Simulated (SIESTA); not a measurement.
Crystal: YCl.

```xyz
4
Lattice="1.8761 1.0832 9.1750 -1.8761 1.0832 9.1750 0.0000 -2.1664 9.1750" Properties=species:S:1:pos:R:3 pbc="T T T"
Y     0.0000    0.0000   21.5568
Y     0.0000    0.0000    5.9682
Cl    0.0000    0.0000   16.8370
Cl    0.0000    0.0000   10.6880
```

* Program: SIESTA 5.4.2
* Task: single point
* Functional: PBEsol
* Potentials or basis: PseudoDojo 0.4 standard (PBEsol files)
* Basis: DZP (energy shift 0.003 Ry; two zetas on semicore shells)
* Grid cutoff: 800 Ry
* Energy shift: 0.003 Ry
* k mesh: 8 × 8 × 8
* Occupations: fermi-dirac, width 0.05 eV
* Spin: no spin polarisation

On this cell: pressure -0.2 GPa; largest force 0.118 eV/Å; band gap on the k mesh none (metal or under the smearing width).

The same run follows on a disturbed copy (atoms moved at random, drawn with an rms of 0.05 Å):

```xyz
4
Lattice="1.8761 1.0832 9.1750 -1.8761 1.0832 9.1750 0.0000 -2.1664 9.1750" Properties=species:S:1:pos:R:3 pbc="T T T"
Y    -0.0153    0.0255   21.5380
Y     0.0156   -0.0308    5.9599
Cl   -0.0276   -0.0418   16.8737
Cl   -0.0444    0.0305   10.6790
```

Q: What does the disturbed cell give?

A: The energy (extrapolated to zero smearing) moves by +0.9 meV/atom; pressure -0.6 GPa; largest force 0.222 eV/Å; band gap on the k mesh none (metal or under the smearing width).

Forces in eV/Å, atoms in the order of the input:
```
Y   -0.036 -0.032  0.093
Y   -0.089  0.025  0.202
Cl   0.069  0.018 -0.124
Cl   0.056 -0.011 -0.171
```

Stress tensor (GPa, compression positive):
```
-1.32  0.06 -0.04
 0.06 -0.95  0.19
-0.04  0.19  0.47
```

Caveats: the basis of atomic orbitals isn't converged, which shifts pressures, moduli and gaps.

Of two timed runs behind this (PBEsol single point; inputs of 4 atoms), the shorter took 9.9 min of wall time and the longer 11 min, on one thread of Arm Neoverse V2. Launch command of the longer: `siesta < YCl.fdf > YCl.out 2>&1`. The hosts were shared with other jobs.
